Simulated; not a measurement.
# HfO2: the effect of functional

Crystal: HfO2.

```
Hf O
1.0
     0.00000    2.50529    2.50529
     2.50529    0.00000    2.50529
     2.50529    2.50529    0.00000
Hf O
1 2
Direct
  0.00000 0.00000 0.00000
  0.75000 0.75000 0.75000
  0.25000 0.25000 0.25000
```

Measurements of this composition are mostly on another form, of space group No. 14.

The cell isn't the ideal one: volume scaled by 0.94.

Alike in all runs:

| Property | Result |
| --- | --- |
| Program | unnamed code |
| Task | single point |
| Potentials or basis | all-electron LAPW, scalar-relativistic |
| Basis error allowed | 0.002 eV/atom |
| k mesh | 9 × 9 × 9 |
| Occupations | fermi-dirac, width 0.05 eV |
| Spin | no spin polarisation |

```csv
functional,cutoff,gap on the mesh (eV),pressure (GPa)
LDA,359 eV (chosen from the basis error),?,?
PBEsol,360 eV (chosen from the basis error),3.85,5.5
r2SCAN,360 eV (chosen from the basis error),4.49,8.1
```

Problem. What does the run with functional LDA give?

Solution. gap on the mesh 3.76 eV; pressure -1.4 GPa.

Caveats: spin-orbit coupling is left out, which moves the levels of the heavy elements; an odd mesh through Γ misses points on the zone boundary, where band edges often lie.

Wall time of the runs with 3 atoms in the input: PBEsol single point, 7.9 s; LDA single point, 8 s; r2SCAN single point, 11 s. They ran on 2 threads of Arm Neoverse V2. The times give a sense of scale, and aren't a controlled comparison. The hosts were shared, and the program was a development build.
